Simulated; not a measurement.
Ta2O5:

```
Ta O
1.0
     3.40078    0.00000    0.00000
    -0.00806    3.86025    0.00000
    -0.69986   -0.10829    8.18171
Ta O
2 5
Direct
  0.51129 0.99623 0.53826
  0.90726 0.00856 0.98015
  0.58029 0.00034 0.77399
  0.98289 0.98619 0.43012
  0.47247 0.00858 0.10143
  0.49368 0.49348 0.54791
  0.99212 0.50661 0.95813
```

The cell comes from a database or a generator and needn't be the stable form of this composition.

Base run:

* Program: an electronic-structure code
* Functional: BLYP
* Potentials or basis: built-in PAW
* Cutoff: 420 eV (not typed: the program's choice for these potentials)
* k mesh: 6 × 5 × 3
* Occupations: fermi-dirac, width 0.05 eV
* Spin: no spin polarisation

Its results: band gap on the k mesh 2.68 eV, indirect (least direct gap 3.03 eV); pressure 3.1 GPa; largest force 0.206 eV/Å.

The run is repeated on the same cell with these changes: functional from BLYP to r2SCAN; cutoff from 420 eV (not typed: the program's choice for these potentials) to 500 eV (not typed: the program's choice for these potentials). What comes out?

Band gap on the k mesh 3.07 eV, indirect (least direct gap 3.42 eV); pressure -5.5 GPa; largest force 0.480 eV/Å.

r2SCAN gives the wider gap, since meta-GGAs in the generalised Kohn-Sham scheme recover part of the derivative discontinuity.

Caveats: spin-orbit coupling is left out, which moves the levels of the heavy elements; the PAW data sets come from PBE, with cores solved anew for the run's functional, which leaves a small shift of forces and pressure; the k mesh misses the band edges, so the gap on the mesh is wider than the one along the path (some runs).

Wall-clock times with 7 atoms in the input: BLYP band structure, 13 s; r2SCAN band structure, 20 s. They ran on 4 threads of Arm Neoverse V2. Launch command: `dft run input.yaml --threads 4 --pin off --max-ram 11264MiB --backend cpu --events-out ev --progress --plain --runs-dir out`. Each time covers all that its run computed. The hosts were shared, and the program was a development build.
